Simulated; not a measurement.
Input and command of a plane-wave DFT calculation:

```yaml
crystal:
  lattice:
    - [-1.5219422292, 1.5219422292, 5.091116754]
    - [1.5219422292, -1.5219422292, 5.091116754]
    - [1.5219422292, 1.5219422292, -5.091116754]
  atoms:
    - { symbol: Li, position: [0.6490920708, 0.6490920708, 0.0] }
    - { symbol: Li, position: [0.3509079292, 0.3509079292, 0.0] }
    - { symbol: H, position: [0.8341961025, 0.8341961025, 0.0] }
    - { symbol: H, position: [0.1658038975, 0.1658038975, 0.0] }
    - { symbol: Pd, position: [0.0, 0.0, 0.0] }
basis:
  ecutwfc: 420
kpoints:
  mp_grid: { grid: [16, 16, 16] }
hamiltonian:
  xc: pbe
  dispersion: d3bj
scf:
  occupations: { method: gaussian, width: 0.1 }
output:
  forces: true
  stress: true
  eigenvalues: true
relax:
  adjacent_minimum: "off"
  f_tol: 0.01
  max_steps: 30
  cell: { stress_tol: 0.1, fix: [volume] }
```

```bash
dft run input.yaml --threads 1 --pin off --max-ram 2560MiB --backend cpu --events-out ev --progress --plain --runs-dir out
```

Processor: Intel(R) Xeon(R) Platinum 8259CL CPU @ 2.50GHz (Skylake/Cascade Lake), 1 thread, on a host shared with other jobs.

Task: How long does it run, and how much memory does it take?

Result: About 56 s on 1 thread of Intel(R) Xeon(R) Platinum 8259CL CPU @ 2.50GHz (Skylake/Cascade Lake) (shared host), peak memory 0.58 GiB. It solves 18 bands at 349 k points (the mesh reduced by the symmetry that the task leaves, which can be less than the crystal's) with about 933 plane waves, in 25 SCF iterations over 4 ionic steps.
